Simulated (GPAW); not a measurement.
Runs of GPAW 26.7.0 on BaTiO3. Symmetry: P4mm, No. 99, tetragonal system. The conventional cell has a = 4.000 Å, b = 4.000 Å, c = 4.018 Å, α = 90.00°, β = 90.00°, γ = 90.00°. Ba (site symmetry 4mm) is surrounded by 12 O at 2.79 to 2.88 Å. Ti (site symmetry 4mm) is surrounded by 6 O at 1.89 to 2.13 Å. O (site symmetry 2mm) is surrounded by 2 Ti at 2.00 Å. O (site symmetry 4mm) is surrounded by 2 Ti at 1.89 to 2.13 Å. 

| task | level | potentials or basis | spin | cell | k mesh | eigensolver | maxiter | band path | band points | spin axis theta (degrees) | other keys | mesh quality | gap on the mesh (eV) | pressure (GPa) | relaxed volume (Å³/atom) | largest force (eV/Å) |
| --- | --- | --- | --- | --- | --- | --- | --- | --- | --- | --- | --- | --- | --- | --- | --- | --- |
| band structure | BLYP | PAW data sets generated in the run's folder for this functional, pw | SOC, no magnetisation | as given | 4 × 4 × 4 | davidson | 150 | GXMGZRAZ,XR,MA | 80 | 90 | - | coarse | (b) | 9.2 | - | 0.28 |
| band structure | LDA | the program's PAW data sets (release 1.2.1) made for this functional, pw | off | as given | 5 × 5 × 5 | - | 150 | GXMGZRAZ,XR,MA | 60 | - | - | not flagged | 1.88 | -7.2 | - | 0.39 |
| relaxation of cell and atoms | PBEsol+D3(BJ) | PAW data sets generated in the run's folder for this functional, pw | off | relaxed | 5 × 5 × 5 | - | 150 | - | - | - | - | not flagged | 2.00 | 0.1 | 12.44 | 0.02 |
| single point | PBEsol | PAW data sets generated in the run's folder for this functional, pw | off | as given | 7 × 7 × 7 | - | 150 | - | - | - | - | not flagged | 1.86 | (a) | - | 0.28 |
| band structure | PBEint | PAW data sets generated in the run's folder for this functional, pw | SOC, no magnetisation | as given | 4 × 4 × 4 | - | 150 | GXMGZRAZ,XR,MA | 100 | 90 | - | coarse | 1.77 | -0.2 | - | 0.29 |
| single point | PBE | GPAW PAW data sets (gpaw-data 1.2.1), pw | off | as given | 9 × 9 × 9 | - | 100 | - | - | - | several, not listed | not flagged | 1.88 | 3.8 | - | 0.25 |
| relaxation of cell and atoms | PBEsol+D3(BJ)+ATM | PAW data sets generated in the run's folder for this functional, pw | off | relaxed | 5 × 5 × 5 | - | 150 | - | - | - | - | not flagged | 2.00 | 0.0 | 12.48 | 0.02 |

Alike in all rows: cutoff (eV) 800; smearing fermi-dirac 0.05 eV.

**Question.** Fill in the values left out.

**Answer.** (a) -2.4; (b) 1.83.

Caveats: spin-orbit coupling is left out, which moves the levels of the heavy elements (some runs); an odd mesh through Γ misses points on the zone boundary, where band edges often lie (some runs); spin-orbit coupling was added after a scalar SCF, so levels and gaps hold it while energy, forces, pressure and moments don't (some runs); this program's spin-orbit splittings come out too wide for heavy elements (some runs); the real-space grid changes only in steps as the cell moves (some runs); the mesh misses the band edges, which the band path finds closer together (some runs).

A k mesh can miss the band edges, and rows without SOC leave out spin-orbit coupling on Ba.

Timing: 7 timed runs behind this (inputs of 5 atoms) took 66 s to 5.8 min of wall time each (median 87 s), on one thread of various AMD EPYC, Arm Neoverse and Intel Xeon processors. Among them: PBE single point, 66 s; PBEint band structure, 75 s; PBEsol single point, 85 s; BLYP band structure, 87 s; LDA band structure, 2 min; PBEsol+D3(BJ) cell relaxation, 5.8 min. This isn't a like-for-like benchmark. The hosts were shared, so the times are rough.
